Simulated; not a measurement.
# NaVSe2: how the settings move a single-point run

Aim: see which settings change the result for NaVSe2, by how much, and at what cost.

Method: reference: DFT, LDA, PAW with the program's default frozen-core files, scalar-relativistic.

### 1 The structure to begin with

The structure is trigonal, space group R-3m (No. 166). Conventional cell: a = 3.763 Å, b = 3.763 Å, c = 20.312 Å, α = 90.00°, β = 90.00°, γ = 120.00°. Na (site symmetry -3m) is surrounded by 6 Se at 2.94 Å. Around V (site symmetry -3m) lie 6 Se at 2.59 Å. Se (site symmetry 3m) is surrounded by 3 V at 2.59 Å and 3 Na at 2.94 Å.

Coordinates:

```
CELL_PARAMETERS angstrom
1.88153 1.08630 6.77054
-1.88153 1.08630 6.77054
0.00000 -2.17260 6.77054
ATOMIC_POSITIONS crystal
Na 0.50000 0.50000 0.50000
V 0.00000 0.00000 0.00000
Se 0.26389 0.26389 0.26389
Se 0.73611 0.73611 0.73611
```

### 2 Reference

File input.yaml:

```yaml
crystal:
  lattice:
    - [1.8815272839, 1.0863002838, 6.7705448474]
    - [-1.8815272839, 1.0863002838, 6.7705448474]
    - [0.0, -2.1726005677, 6.7705448474]
  atoms:
    - { symbol: Na, position: [0.5, 0.5, 0.5] }
    - { symbol: V, position: [0.0, 0.0, 0.0], spin: 1.8, spin_axis: [1.0, 0.0, 0.0] }
    - { symbol: Se, position: [0.2638869, 0.2638869, 0.2638869] }
    - { symbol: Se, position: [0.7361131, 0.7361131, 0.7361131] }
magnetization:
  noncollinear: true
  spin_spiral: { q: [0.25, 0.0, 0.0] }
kpoints:
  mp_grid: { grid: [8, 8, 8] }
scf:
  occupations: { method: fermi_dirac, width: 0.05 }
  lower_state_search: "off"
hamiltonian:
  xc: lda
  pseudopotentials: { kind: paw }
output:
  eigenvalues: false
```

Run with:

```console
dft run input.yaml --threads 2 --pin off --max-ram 6144MiB --backend cpu --events-out ev --progress --plain --runs-dir out
```

The main lines of its log:

```text
[...]
Basis set: ecut = 420 eV, 1655 PW (Γ), FFT grids on a1−a3, a2−a3, a3
[...]
k-points: 150 of 512
[...]
SCF iter   1: F=—  HF=-15098.032582 eV  |F-HF|=—  |Δ(HF+E_count)|=         —  Δρ=7.92e-2  dr2=6.46e0  dr2_m=1.46e-1  ethr=3.10e-3  |M|=1.98e0 ∫|m|=2.30e0 μB  |m|>n=0.0e0 m-floor=0.0e0 τ_xc=5.7e-18  β_m=1.00  ⟨swp⟩=6.1  Hψ=37037  notcnv=0  defer=2
preconditioner: auto → Kerker (q_TF=auto, 2.540 Å⁻¹)  [metal: Δε(μ)=0.002 eV  Ē_g=7.043 eV  σ=0.050 eV  W_gap=0.01  n_scr=28 (ndim 8)  ℏωp=17.3 eV  f_vac=0.001  D(μ)=4.44/eV (n_scr^D=36)]
[...]
SCF iter   2: F=—  HF=-15097.287709 eV  |F-HF|=—  |Δ(HF+E_count)|=   7.45e-1  Δρ=3.52e-2  dr2=1.58e0  dr2_m=4.08e-2  ethr=3.10e-3  |M|=1.83e0 ∫|m|=2.12e0 μB  |m|>n=0.0e0 m-floor=0.0e0 τ_xc=6.8e-18  β_m=0.30  ⟨swp⟩=3.0  Hψ=18478  notcnv=0  defer=374
[...]
SCF iter  15: F=—  HF=-15096.783051 eV  |F-HF|=—  |Δ(HF+E_count)|=   8.27e-7  Δρ=1.71e-5  dr2=6.11e-7  dr2_m=3.39e-8  ethr=5.57e-9  |M|=1.86e0 ∫|m|=2.16e0 μB  |m|>n=0.0e0 m-floor=0.0e0 τ_xc=8.0e-18  β_m=0.87  ⟨swp⟩=2.0  Hψ=16973  notcnv=0  defer=562
SCF iter  16: F=-15096.783051 eV  HF=-15096.783051 eV  |F-HF|=2.12e-8  |Δ(HF+E_count)|=   1.05e-7  Δρ=5.31e-6  dr2=2.21e-8  dr2_m=3.61e-9  ethr=1.85e-10  |M|=1.86e0 ∫|m|=2.16e0 μB  |m|>n=0.0e0 m-floor=0.0e0 τ_xc=7.8e-18  ⟨swp⟩=1.6  Hψ=27855  notcnv=0
[...]
SCF converged after 16 iterations
Magnetization: |M| = 1.8610 μB,  M = (+1.8610, -0.0000, +0.0000) μB
[...]
Free energy (F): -15096.783051 eV
[...]
E sigma→0 (E₀):  -15096.760695 eV
[...]
Fermi energy:    8.525933 eV
[...]
```

It took 4.7 min on 2 threads of Arm Neoverse N1, shared host; peak memory 1.4 GiB.

### 3 Changing settings: mp_grid.grid [4, 4, 4]

input.yaml: that of step 2 with these lines changed.

```diff
@@ -14,3 +14,3 @@
 kpoints:
-  mp_grid: { grid: [8, 8, 8] }
+  mp_grid: { grid: [4, 4, 4] }
 scf:
```

Run with:

```console
dft run input.yaml --threads 2 --pin off --max-ram 6144MiB --backend cpu --events-out ev --progress --plain --runs-dir out
```

The program printed, cut to the lines that bear on the results:

```text
settings of this run that can trade accuracy for cost: output.eigenvalues: false. Do not mix this run's numbers with those of runs without the same settings; the input reference describes each key
[...]
Pseudopotentials: kind: paw
Pseudopotential: Na, paw, valence charge 9, recommended cutoff 420 eV (normal)
Pseudopotential: V, paw, valence charge 13, recommended cutoff 420 eV (normal)
Pseudopotential: Se, paw, valence charge 16, recommended cutoff 420 eV (normal)
Functional definition: SPW92
[...]
Crystal: 4 atoms, lattice volume = 83.030 Å³
Basis set: ecut = 420 eV, 1655 PW (Γ), FFT grids on a1−a3, a2−a3, a3
Bands: 66, of which v1, the nominal top of the filled ones, is band 54 counted from 1 (53 counted from 0)
Symmetry: 2 space group operations
k-points: 24 of 64
Spin spiral: q = (0.25, 0, 0) of the reciprocal vectors; moments are told in the frame that turns with it, a site's in that at the site
[...]
Starting moments: Σ|m| = 1.8 μB on 1 of 4 sites
[...]
SCF iter   1: F=—  HF=-15098.055301 eV  |F-HF|=—  |Δ(HF+E_count)|=         —  Δρ=7.87e-2  dr2=6.37e0  dr2_m=1.48e-1  ethr=3.10e-3  |M|=2.00e0 ∫|m|=2.30e0 μB  |m|>n=0.0e0 m-floor=0.0e0 τ_xc=5.7e-18  β_m=1.00  ⟨swp⟩=6.2  Hψ=5940  notcnv=0  defer=1
[...]
spin=Noncollinear: Kerker preconditioning applied to the charge; magnetization (m_x, m_y, m_z) channels mix plain (no charge-response kernel on spin).
[...]
spin-set hold released at iteration 9 (site moments contracting): the magnetisation degrees of freedom join the quasi-Newton model from the next iteration; the mixer history was flushed
[...]
SCF iter  16: F=-15096.794141 eV  HF=-15096.794141 eV  |F-HF|=4.14e-8  |Δ(HF+E_count)|=   4.20e-8  Δρ=6.71e-6  dr2=4.94e-8  dr2_m=2.02e-9  ethr=1.85e-10  |M|=1.89e0 ∫|m|=2.21e0 μB  |m|>n=0.0e0 m-floor=0.0e0 τ_xc=8.3e-18  ⟨swp⟩=3.0  Hψ=3868  notcnv=0
[...]
SCF converged after 16 iterations
Magnetization: |M| = 1.8894 μB,  M = (+1.8894, -0.0000, +0.0000) μB
Absolute magnetization: 2.2014 μB (∫|m|, with the PAW one-centre terms)
  site 0: m = (+0.0007, -0.0000, +0.0000) μB, |m| = 0.0007 μB  (R = 1.21 Å)
  site 1: m = (+1.7458, -0.0000, +0.0000) μB, |m| = 1.7458 μB  (R = 1.07 Å)
  site 2: m = (-0.0393, +0.0007, +0.0000) μB, |m| = 0.0393 μB  (R = 1.07 Å)
  site 3: m = (-0.0393, -0.0007, +0.0000) μB, |m| = 0.0393 μB  (R = 1.07 Å)
Free energy (F): -15096.794141 eV
[...]
E sigma→0 (E₀):  -15096.772810 eV
Entropy (-TS):   -0.042663 eV (-10.666 meV/atom)
Fermi energy:    8.544111 eV
[...]
settings of this run that can trade accuracy for cost: output.eigenvalues: false. Do not mix this run's numbers with those of runs without the same settings; the input reference describes each key
```

Wall time 45 s (2 threads of Arm Neoverse N1, shared host); peak memory 0.63 GiB.

Changing the k-point mesh moves the energy by -2.8 meV/atom. The energy is not variational in the mesh, so the sign tells nothing. Cost: 45 s against 4.7 min.

### 4 Side by side

| run | ending | energy change | abs. moment (μB) | cycles | time |
| --- | --- | --- | --- | --- | --- |
| reference | converged | 0 | 2.16 | 16 | 4.7 min |
| 1: mp_grid.grid [4, 4, 4] | converged | -2.8 meV/atom | 2.20 | 16 | 45 s |

Residual by cycle in the longest SCF loop of each run; runs are numbered as in the table. The quantity is the density residual dr2, in eV.

| cycle | reference | run 1 |
| --- | --- | --- |
| 1 | 6.46 | 6.37 |
| 2 | 1.58 | 1.51 |
| 4 | 0.135 | 0.136 |
| 5 | 0.128 | 0.0721 |
| 6 | 0.0163 | 0.0102 |
| 8 | 0.00141 | 9.3e-4 |
| 9 | 0.00327 | 0.00149 |
| 11 | 1.2e-4 | 1.2e-4 |
| 12 | 2.7e-5 | 1.7e-5 |
| 13 | 1.2e-5 | 6.9e-6 |
| 15 | 6.1e-7 | 1.5e-7 |
| 16 | 2.2e-8 | 4.9e-8 |

**Reading.** Changing the k-point mesh moves the energy by -2.8 meV/atom. The energy is not variational in the mesh, so the sign tells nothing. Cost: 45 s against 4.7 min.
